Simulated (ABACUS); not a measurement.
# Hf2S (P6_3/mmc) in ABACUS: reference runs

How does Hf2S come out in PBE? The cell is run as given and disturbed.

Program: ABACUS 3.10.1. These are calculated values, not measurements. Logs are shortened: lines on timing, memory, paths and dates and some standing lists are left out, and cuts for length are marked.

### 1 The structure

The structure is hexagonal, space group P6_3/mmc (No. 194). Conventional cell: a = 3.374 Å, b = 3.374 Å, c = 11.717 Å, α = 90.00°, β = 90.00°, γ = 120.00°. Hf (site symmetry 3m) has 3 S at 2.62 Å as nearest neighbours. S (site symmetry -6m2) is surrounded by 6 Hf at 2.62 Å.

The cell comes from a database or a generator and needn't be the stable form of this composition.

### 2 Single point, PBE

Contents of INPUT:

```
INPUT_PARAMETERS
suffix              Hf2S
calculation         scf
basis_type          pw
pseudo_dir          ./
symmetry            1
dft_functional      pbe
ecutwfc             58
pseudo_rcut         10
nspin               1
nbands              36
ks_solver           dav
smearing_method     fd
smearing_sigma      0.00367493
scf_thr             1e-08
scf_nmax            100
mixing_type         broyden
mixing_beta         0.7
cal_force           1
cal_stress          1
kpar                4
```

Contents of STRU:

```
ATOMIC_SPECIES
Hf 178.4900 Hf.upf
S 32.0600 S.upf

LATTICE_CONSTANT
1.8897261246

LATTICE_VECTORS
3.3742737662 0.0000000000 0.0000000000
-1.6871368831 2.9222068008 0.0000000000
0.0000000000 0.0000000000 11.7174070300

ATOMIC_POSITIONS
Direct

Hf
0.0
4
0.3333333333 0.6666666667 0.1001883600 1 1 1
0.6666666667 0.3333333333 0.6001883600 1 1 1
0.3333333333 0.6666666667 0.3998116400 1 1 1
0.6666666667 0.3333333333 0.8998116400 1 1 1

S
0.0
2
0.0000000000 0.0000000000 0.2500000000 1 1 1
0.0000000000 0.0000000000 0.7500000000 1 1 1
```

Contents of KPT:

```
K_POINTS
0
Gamma
9 9 3 0 0 0
```

Potentials or basis: PseudoDojo NC SR 0.4.1 PBE standard, plane waves.

On the command line:

```
> OMP_NUM_THREADS=1 mpirun -np 4 abacus > log
```

running log:

```text
ABACUS v3.10.1

               Atomic-orbital Based Ab-initio Computation at UStc

 ------------------------------------------------------------------------------------

 READING GENERAL INFORMATION
                           global_out_dir = OUT.Hf2S/
                           global_in_card = INPUT
                               pseudo_dir = ./
                              orbital_dir =
                                    DSIZE = 4
                                    GSIZE = 1

 READING UNITCELL INFORMATION
                                    ntype = 2
                  lattice constant (Bohr) = 1.88973
              lattice constant (Angstrom) = 1

 READING ATOM TYPE 1
                               atom label = Hf
                      L=0, number of zeta = 1
                      L=1, number of zeta = 1
                      L=2, number of zeta = 1
             number of atom for this type = 4

 READING ATOM TYPE 2
                               atom label = S
                      L=0, number of zeta = 1
                      L=1, number of zeta = 1
                      L=2, number of zeta = 1
             number of atom for this type = 2

                        TOTAL ATOM NUMBER = 6
DIRECT COORDINATES
    atom                   x                   y                   z     mag                  vx                  vy                  vz
taud_Hf1            0.3333333333        0.6666666667        0.1001883600  0.0000        0.0000000000        0.0000000000        0.0000000000
taud_Hf2            0.6666666667        0.3333333333        0.6001883600  0.0000        0.0000000000        0.0000000000        0.0000000000
taud_Hf3            0.3333333333        0.6666666667        0.3998116400  0.0000        0.0000000000        0.0000000000        0.0000000000
taud_Hf4            0.6666666667        0.3333333333        0.8998116400  0.0000        0.0000000000        0.0000000000        0.0000000000
taud_S1            0.0000000000        0.0000000000        0.2500000000  0.0000        0.0000000000        0.0000000000        0.0000000000
taud_S2            0.0000000000        0.0000000000        0.7500000000  0.0000        0.0000000000        0.0000000000        0.0000000000

                          Volume (Bohr^3) = 779.685
                             Volume (A^3) = 115.537

 Lattice vectors: (Cartesian coordinate: in unit of a_0)
             +3.37427                  +0                  +0
             -1.68714            +2.92221                  +0
                   +0                  +0            +11.7174
 Reciprocal vectors: (Cartesian coordinate: in unit of 2 pi/a_0)
             +0.29636           +0.171104                  -0
                   -0           +0.342207                  -0
                   +0                  -0          +0.0853431
 The esolver type has been set to : ksdft_pw

                PAO radial cut off (Bohr) = 10

 Read in pseudopotential file is Hf.upf
                     pseudopotential type = NC
          exchange-correlation functional = PBE
                 nonlocal core correction = 1
                        valence electrons = 12
                                     lmax = 3
                           number of zeta = 4
                     number of projectors = 8
                           L of projector = 0
                           L of projector = 0
                           L of projector = 1
                           L of projector = 1
                           L of projector = 2
                           L of projector = 2
                           L of projector = 3
                           L of projector = 3
                PAO radial cut off (Bohr) = 10

 Read in pseudopotential file is S.upf
                     pseudopotential type = NC
          exchange-correlation functional = PBE
                 nonlocal core correction = 1
                        valence electrons = 6
                                     lmax = 2
                           number of zeta = 2
                     number of projectors = 6
                           L of projector = 0
                           L of projector = 0
                           L of projector = 1
                           L of projector = 1
                           L of projector = 2
                           L of projector = 2
     initial pseudo atomic orbital number = 48

 SETUP THE ELECTRONS NUMBER
            electron number of element Hf = 12
      total electron number of element Hf = 48
             electron number of element S = 6
       total electron number of element S = 12
            AUTOSET number of electrons:  = 60
                           occupied bands = 30
                                   NBANDS = 36
                                   NLOCAL = 54

%%%%%%%%%%%%%%%%%%%%%%%%%%%%%%%%%%%%%%%%%%%%%%%%%%%%%%%%%%%%%%%%%%%%%%%%%%%%%%%%%%%%%%%%%%%%%%%%%%%%%%%%%%
 Warning: the number of valence electrons in pseudopotential > 4 for Hf: [Xe] 4f14 5d2 6s2
 Pseudopotentials with additional electrons can yield (more) accurate outcomes, but may be less efficient.
 If you're confident that your chosen pseudopotential is appropriate, you can safely ignore this warning.
%%%%%%%%%%%%%%%%%%%%%%%%%%%%%%%%%%%%%%%%%%%%%%%%%%%%%%%%%%%%%%%%%%%%%%%%%%%%%%%%%%%%%%%%%%%%%%%%%%%%%%%%%%

 SETUP THE PLANE WAVE BASIS
 energy cutoff for charge/potential (unit:Ry) = 232
            fft grid for charge/potential = [ 32, 32, 108 ]
                        fft grid division = [ 1, 1, 1 ]
        big fft grid for charge/potential = [ 32, 32, 108 ]
                                     nbxx = 110592
                                     nrxx = 110592

 SETUP PLANE WAVES FOR CHARGE/POTENTIAL
                    number of plane waves = 46559
                         number of sticks = 649

 PARALLEL PW FOR CHARGE/POTENTIAL
     PROC   COLUMNS(POT)             PW
        1            649          46559
 --------------- sum -------------------
        1            649          46559
                            number of |g| = 2291
[... 40 lines left out ...]
                                       C6 = 0
                                       S1 = 3
                                       S3 = 0
                                       S4 = 0
                                       S6 = 2
                              POINT GROUP = D_3d
                                       C2 = 7
                                       C3 = 2
                                       C4 = 0
                                       C6 = 2
                                       S1 = 7
                                       S3 = 2
                                       S4 = 0
                                       S6 = 2
               POINT GROUP IN SPACE GROUP = D_6h

 SETUP K-POINTS
                                    nspin = 1
                   Input type of k points = Monkhorst-Pack(Gamma)
                                   nkstot = 243
                       right hand lattice = 1
(for reciprocal lattice: )
                             BRAVAIS TYPE = 4
                     BRAVAIS LATTICE NAME = 04. Hexagonal cell
                                    ibrav = 4
                       right hand lattice = 1
(for k-lattice: )
                             BRAVAIS TYPE = 4
                     BRAVAIS LATTICE NAME = 04. Hexagonal cell
                                    ibrav = 4
                       right hand lattice = 1
                        ROTATION MATRICES = 24
                               nkstot_ibz = 24
K-POINTS REDUCTION ACCORDING TO SYMMETRY
     IBZ    DIRECT_X    DIRECT_Y    DIRECT_Z  WEIGHT  ibz2bz
       1  0.00000000  0.00000000  0.00000000  0.0041       0
       2 -0.11111111  0.11111111  0.00000000  0.0247       1
       3 -0.22222222  0.22222222  0.00000000  0.0247       2
       4 -0.33333333  0.33333333  0.00000000  0.0247       3
       5 -0.44444444  0.44444444  0.00000000  0.0247       4
       6 -0.11111111  0.22222222  0.00000000  0.0247      10
[... 16 lines left out ...]
      23  0.44444444  0.33333333  0.33333333  0.0988     102
      24  0.33333333  0.33333333  0.33333333  0.0165     111

                               nkstot now = 24
[... K-POINTS DIRECT COORDINATES: 24 rows ...]

           k-point number in this process = 6
       minimum distributed K point number = 6
[... stars of the k points ...]

[... K-POINTS CARTESIAN COORDINATES: 6 rows ...]

[... K-POINTS DIRECT COORDINATES: 6 rows ...]

 SETUP PLANE WAVES FOR WAVE FUNCTIONS
     energy cutoff for wavefunc (unit:Ry) = 58
              fft grid for wave functions = [ 32, 32, 108 ]
                    number of plane waves = 7011
                         number of sticks = 187

 PARALLEL PW FOR WAVE FUNCTIONS
     PROC   COLUMNS(POT)             PW
        1            187           7011
 --------------- sum -------------------
        1            187           7011

 SETUP NONLOCAL PSEUDOPOTENTIALS IN PLANE WAVE BASIS
 Hf non-local projectors:
 projector 1 L=0
 projector 2 L=0
 projector 3 L=1
 projector 4 L=1
 projector 5 L=2
 projector 6 L=2
 projector 7 L=3
 projector 8 L=3
 S non-local projectors:
 projector 1 L=0
 projector 2 L=0
 projector 3 L=1
 projector 4 L=1
 projector 5 L=2
 projector 6 L=2
      TOTAL NUMBER OF NONLOCAL PROJECTORS = 164

 Init Non-Local PseudoPotential table :
 Init Non-Local-Pseudopotential done.

                                     npwx = 5827

 Make real space PAO into reciprocal space.
       max mesh points in Pseudopotential = 1001
     dq(describe PAO in reciprocal space) = 0.01
                                    max q = 918

 number of pseudo atomic orbitals for Hf is 4
WARNING: norm of atomic wavefunction # 3 of atomic type Hf is 0.999757, renormalized
WARNING: norm of atomic wavefunction # 4 of atomic type Hf is 0.999781, renormalized

 number of pseudo atomic orbitals for S is 2
WARNING: norm of atomic wavefunction # 2 of atomic type S is 0.999996, renormalized

 -------------------------------------------
 SELF-CONSISTENT
 -------------------------------------------
                                 init_chg = atomic

 PW ALGORITHM --------------- ION=   1  ELEC=   1--------------------------------

 Notice: Threshold on eigenvalues was too large.
 hsover_error=0.6 > DRHO=0.218382
 Origin diag ethr = 0.01
 New diag ethr = 0.00036397

 Density error is 0.214147877111
                          Error Threshold = 0.000363970457645
----------------------------------------------------------
     Energy           Rydberg                 eV
----------------------------------------------------------
 E_KohnSham     -495.8720677720      -6746.6856007418
 E_Harris       -498.4298899339      -6781.4865566132
 E_Fermi        1.0753828795         14.6313346928
----------------------------------------------------------
[... 75 lines left out ...]
 Density error is 1.6081768069e-09
                          Error Threshold = 2.99853436458e-10
----------------------------------------------------------
     Energy           Rydberg                 eV
----------------------------------------------------------
 E_KohnSham     -495.9089193192      -6747.1869917639
 E_KS(sigma->0) -495.9080396022      -6747.1750225999
 E_Harris       -495.9090731447      -6747.1890846673
 E_band         -38.2505918610       -520.4260011826
 E_one_elec     -75.2230988627       -1023.4627657498
 E_Hartree      61.2719935230        833.6482397324
 E_xc           -127.0796532310      -1729.0073838056
 E_Ewald        -354.8764013146      -4828.3411436128
 E_entropy(-TS) -0.0017594340        -0.0239383280
 E_descf        0.0000000000         0.0000000000
 E_exx          0.0000000000         0.0000000000
 E_Fermi        1.0640552366         14.4772142051
----------------------------------------------------------

 charge density convergence is achieved
 final etot is -6747.1869918 eV
 EFERMI = 14.477214205 eV

 STATE ENERGY(eV) AND OCCUPATIONS    NSPIN == 1
 1/6 kpoint (Cartesian) = 0.0000 0.0000 0.0000 (5807 pws)
       1       -47.8587     0.00823045
       2       -47.8558     0.00823045
       3       -47.8114     0.00823045
       4       -47.8084     0.00823045
       5       -16.8722     0.00823045
       6       -16.7562     0.00823045
[... 218 lines left out ...]
      35        15.8544    5.38369e-14
      36        16.0599    8.84486e-16

------------------------------------------------------------------------------------------
 TOTAL-FORCE (eV/Angstrom)
------------------------------------------------------------------------------------------
                       Hf1         0.0000000000         0.0000000000         0.0510313017
                       Hf2         0.0000000000         0.0000000000         0.0510313017
                       Hf3         0.0000000000         0.0000000000        -0.0510313017
                       Hf4         0.0000000000         0.0000000000        -0.0510313017
                        S1         0.0000000000         0.0000000000         0.0000000000
                        S2         0.0000000000         0.0000000000         0.0000000000
------------------------------------------------------------------------------------------

----------------------------------------------------------------
 TOTAL-STRESS (KBAR)
----------------------------------------------------------------
        16.2676778916        -0.0000000000         0.0000000000
        -0.0000000000        16.2676778921        -0.0000000000
        -0.0000000000         0.0000000000        33.2433154993
----------------------------------------------------------------
 TOTAL-PRESSURE: 21.926224 KBAR

 --------------------------------------------
 !FINAL_ETOT_IS -6747.1869917638514380 eV
 --------------------------------------------
```

Run time: 17 s. Hardware: 4 MPI ranks of Intel Xeon 6975P-C (Granite Rapids), shared host; peak memory 0.64 GiB.

Results:

```
Free energy            : -6747.1870 eV
Pressure               : 2.2 GPa
Largest force          : 0.051 eV/Å
Band gap on the k mesh : none (metal or under the smearing width)
```

Forces in eV/Å, atoms in the order of the input:
```
Hf   0.000  0.000  0.051
Hf   0.000  0.000  0.051
Hf   0.000  0.000 -0.051
Hf   0.000  0.000 -0.051
S    0.000  0.000  0.000
S    0.000  0.000  0.000
```

Caveat: there are fewer bands than atomic start orbitals, so a level may be missed at k points of high symmetry.

### 3 Single point, PBE (atoms moved at random, drawn with an rms of 0.05 Å)

Changes to INPUT since step 2:

```diff
@@ -20,2 +20,4 @@
 cal_stress          1
-kpar                4
+out_chg             1
+out_pot             2
+out_elf             1
```

Contents of STRU:

```
ATOMIC_SPECIES
Hf 178.4900 Hf.upf
S 32.0600 S.upf

LATTICE_CONSTANT
1.8897261246

LATTICE_VECTORS
3.3742737662 0.0000000000 0.0000000000
-1.6871368831 2.9222068008 0.0000000000
0.0000000000 0.0000000000 11.7174070300

ATOMIC_POSITIONS
Direct

Hf
0.0
4
0.3413330000 0.6597560000 0.1003580000 1 1 1
0.6693530000 0.3429710000 0.6022070000 1 1 1
0.3264080000 0.6690370000 0.3946180000 1 1 1
0.6534750000 0.3397600000 0.9024220000 1 1 1

S
0.0
2
-0.0164320000 -0.0038380000 0.2482260000 1 1 1
-0.0065200000 -0.0174960000 0.7517880000 1 1 1
```

KPT is that of step 2.

Potentials or basis: PseudoDojo NC SR 0.4.1 PBE standard, plane waves.

On the command line:

```
> OMP_NUM_THREADS=1 mpirun -np 4 abacus > log
```

It took 97 s on 4 MPI ranks of Intel Xeon 6975P-C (Granite Rapids), shared host; peak memory 0.76 GiB.

It converged, with:

| Property | Result |
| --- | --- |
| Free energy | -6747.1023 eV |
| Pressure | 2.4 GPa |
| Largest force | 0.679 eV/Å |
| Band gap on the k mesh | none (metal or under the smearing width) |

Forces on the atoms (eV/Å):
```
Hf  -0.537  0.084  0.110
Hf  -0.034 -0.333 -0.375
Hf  -0.008 -0.079  0.674
Hf   0.387 -0.331 -0.409
S    0.402  0.100  0.006
S   -0.210  0.559 -0.005
```

Stress tensor (GPa, compression positive):
```
1.72 0.35 0.17
0.35 2.17 0.15
0.17 0.15 3.44
```

Levels at points of the mesh, in eV from the Fermi level:
| k point | band 27 | band 28 | band 29 | band 30 | band 31 | band 32 | band 33 | band 34 |
| --- | --- | --- | --- | --- | --- | --- | --- | --- |
| (0.00, 0.00, 0.00) | -1.66 | -0.19 | -0.15 | 0.41 | 0.49 | 0.51 | 0.55 | 0.73 |

Caveat: there are fewer bands than atomic start orbitals, so a level may be missed at k points of high symmetry. The run has no spin-orbit coupling, so splittings on Hf are missing.
